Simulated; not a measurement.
Input file of a DFT run on LaRuSi with the program:

```yaml
crystal:
  lattice:
    - [4.2139895996, 0.0, 0.0]
    - [0.0, 4.2139895996, 0.0]
    - [0.0, 0.0, 7.3539502775]
  atoms:
    - { symbol: La, position: [0.5, 0.0, 0.692134984] }
    - { symbol: La, position: [0.0, 0.5, 0.307865016] }
    - { symbol: Si, position: [0.5, 0.0, 0.1553552654] }
    - { symbol: Si, position: [0.0, 0.5, 0.8446447346] }
    - { symbol: Ru, position: [0.0, 0.0, 0.0] }
    - { symbol: Ru, position: [0.5, 0.5, 0.0] }
basis:
  ecutwfc: 420
  ecutrho_ratio: 4
kpoints:
  mp_grid: { grid: [6, 6, 4] }
hamiltonian:
  xc: hse06
scf:
  occupations: { method: gaussian, width: 0.05 }
output:
  forces: true
  stress: true
  eigenvalues: true
relax:
  f_tol: 0.01
  max_steps: 40
  cell: { stress_tol: 0.1, fix: [volume] }
```

Launched as:
```sh
dft run input.yaml --threads 4 --pin off --max-ram 8192MiB --backend cpu --events-out ev --progress --plain --runs-dir out
```

The chain of runs began from a cell as deposited in COD, expanded in volume.

About how long does the run take on 4 threads of Arm Neoverse V1, on a shared host, and how much memory does it need?

About 9 min, with a peak of 5.5 GiB.

What the program printed, in part:

```
Pseudopotentials: kind: paw
Pseudopotential: La, paw, valence charge 11, recommended cutoff 420 eV (normal), La.paw
Pseudopotential: Si, paw, valence charge 4, recommended cutoff 420 eV (normal), Si.paw
Pseudopotential: Ru, paw, valence charge 16, recommended cutoff 420 eV (normal), Ru.paw
Crystal: 6 atoms, lattice volume = 130.589 Å³
Basis set: ecut = 420 eV, 2509 PW (Γ), exchange–correlation on 60×60×100 points (8 copies of the dense FFT grid, shifted against one another)
Bands: 38, of which v1, the nominal top of the filled ones, is band 31 counted from 1 (30 counted from 0)
Symmetry: 16 space group operations
Space group: P4/nmm (ITA 129), of the structure as read, at distance tolerance 5.1e-5 Å
k-points: 30 of 144
Initial density: superposition of atomic densities (neutral atoms: chi_scale 0, normalization atom), corrected by the library's trained network
Initial wavefunctions: pseudopotential atomic-orbital guess
```

```
SCF iter   1: F=—  HF=-25533.815259 eV  |F-HF|=—  |Δ(HF+E_count)|=         —  Δρ=3.51e-3  dr2=4.34e-2  ethr=1.77e-3  ⟨swp⟩=5.2  Hψ=5500  notcnv=0
SCF iter   2: F=—  HF=-25533.815870 eV  |F-HF|=—  |Δ(HF+E_count)|=   6.11e-4  Δρ=1.97e-3  dr2=1.51e-2  ethr=7.01e-5  ⟨swp⟩=5.8  Hψ=2847  notcnv=0  defer=12
SCF iter   3: F=—  HF=-25533.815741 eV  |F-HF|=—  |Δ(HF+E_count)|=   1.28e-4  Δρ=6.46e-4  dr2=7.41e-4  ethr=6.43e-7  ⟨swp⟩=5.5  Hψ=6503  notcnv=0  defer=6
SCF iter   4: F=—  HF=-25533.815718 eV  |F-HF|=—  |Δ(HF+E_count)|=   2.35e-5  Δρ=4.62e-4  dr2=6.41e-4  ethr=1.39e-7  ⟨swp⟩=6.3  Hψ=3797  notcnv=0  defer=1
SCF iter   5: F=—  HF=-25533.815670 eV  |F-HF|=—  |Δ(HF+E_count)|=   4.75e-5  Δρ=2.05e-4  dr2=1.53e-4  ethr=1.20e-7  ⟨swp⟩=3.9  Hψ=2504  notcnv=0  defer=1
SCF iter   6: F=—  HF=-25533.815661 eV  |F-HF|=—  |Δ(HF+E_count)|=   9.23e-6  Δρ=4.32e-5  dr2=4.74e-6  ethr=2.87e-8  ⟨swp⟩=5.1  Hψ=3010  notcnv=0  defer=1
SCF iter   7: F=—  HF=-25533.815661 eV  |F-HF|=—  |Δ(HF+E_count)|=   1.58e-7  Δρ=1.26e-5  dr2=4.17e-7  ethr=8.90e-10  ⟨swp⟩=5.1  Hψ=3594  notcnv=0  defer=1
SCF iter   8: F=—  HF=-25533.815661 eV  |F-HF|=—  |Δ(HF+E_count)|=   4.42e-9  Δρ=2.93e-6  dr2=1.71e-8  ethr=7.82e-11  ⟨swp⟩=5.1  Hψ=3115  notcnv=0  defer=1
SCF iter   9: F=—  HF=-25533.815661 eV  |F-HF|=—  |Δ(HF+E_count)|=  7.28e-12  Δρ=4.46e-7  dr2=5.45e-10  ethr=3.22e-12  ⟨swp⟩=5.0  Hψ=3590  notcnv=0
SCF iter  10: F=-25533.815661 eV  HF=-25533.815661 eV  |F-HF|=1.46e-11  |Δ(HF+E_count)|=  4.00e-11  Δρ=1.27e-7  dr2=3.88e-11  ethr=1.00e-12  ⟨swp⟩=2.7  Hψ=2118  notcnv=0
...
SCF 1 converged in 10 iterations: F = -25533.815661 eV  dr2 = 3.88e-11
SCF 2 stopped early in 9 iterations: F = -25547.859361 eV  dr2 = 8.49e-6
SCF 3 stopped early in 7 iterations: F = -25547.857610 eV  dr2 = 6.40e-10
SCF 4 converged in 4 iterations: F = -25547.857610 eV  dr2 = 8.52e-11
SCF 5 stopped early in 9 iterations: F = -25547.856689 eV  dr2 = 1.61e-6
SCF 6 converged in 8 iterations: F = -25547.856941 eV  dr2 = 4.94e-11
SCF 7 converged in 3 iterations: F = -25547.856941 eV  dr2 = 5.80e-11
SCF 8 stopped early in 9 iterations: F = -25547.858432 eV  dr2 = 2.60e-7
...
SCF 15 converged in 4 iterations: F = -25547.858542 eV  dr2 = 6.19e-11
SCF iter   1: F=—  HF=-25547.858542 eV  |F-HF|=—  |Δ(HF+E_count)|=         —  Δρ=3.07e-7  dr2=1.47e-10  ethr=3.87e-12  ⟨swp⟩=20.0  Hψ=4520  notcnv=85
SCF iter   2: F=-25547.858542 eV  HF=-25547.858542 eV  |F-HF|=0.00e0  |Δ(HF+E_count)|=  1.09e-11  Δρ=6.16e-8  dr2=4.97e-12  ethr=1.00e-12  ⟨swp⟩=2.0  Hψ=2075  notcnv=0
SCF 16 converged in 2 iterations: F = -25547.858542 eV  dr2 = 4.97e-12
```

```
hybrid SCF converged: 2 outer / 6 inner (+0 warm-up), last move |dexx| = 6.03e-12 eV, tail = 1.03e-11 eV
Free energy (F): -25547.858542 eV
Frozen-core exchange: fock
E sigma→0 (E₀):  -25547.856719 eV
Entropy (-TS):   -0.003647 eV (-0.608 meV/atom)
Fermi energy:    12.998906 eV
--- Forces (eV/Å), atoms counted from 1 ---
  atom   1  La     0.00000000     0.00000000     0.00002723
  atom   2  La     0.00000000     0.00000000    -0.00002723
  atom   3  Si     0.00000000     0.00000000    -0.00170457
  atom   4  Si     0.00000000     0.00000000     0.00170457
  atom   5  Ru     0.00000000     0.00000000     0.00000000
  atom   6  Ru     0.00000000     0.00000000     0.00000000
--- Stress (GPa, compression-positive) ---
        0.021853       0.000000       0.000000
        0.000000       0.021853       0.000000
        0.000000       0.000000       0.007611
  P = ⅓ Tr σ = 0.0171 GPa (0.171 kbar)
--- Relaxed structure (5 steps of the walk, 4 accepted, 1 SCFs on fresh bases) ---
  F+E_penalty+E_count = -25547.85854216 eV   max|allowed force component| = 1.705e-3 eV/Å   (the final SCF, on the basis selected at the relaxed cell)
  cell:  # Å, volume = 130.5893 Å³
    - [4.21932, 0.00000, 0.00000]
    - [0.00000, 4.21932, 0.00000]
    - [0.00000, 0.00000, 7.33536]
  atoms:
    - { symbol: La, position: [0.5, 0.00000, 0.69118] }
    - { symbol: La, position: [0.00000, 0.5, 0.30882] }
    - { symbol: Si, position: [0.5, 0.00000, 0.15624] }
    - { symbol: Si, position: [0.00000, 0.5, 0.84376] }
    - { symbol: Ru, position: [0.00000, 0.00000, 0.00000] }
    - { symbol: Ru, position: [0.5, 0.5, 0.00000] }
```

In short (HSE06): energy lowered by 0.2 meV/atom, pressure 0.0 GPa, gap on the mesh zero (metallic).

Absolute energies hang on the potentials; compare differences alone.

For elements this heavy, spin–orbit coupling would shift levels and gaps; it isn't included here. For a metal under a hybrid functional this mesh is coarse.
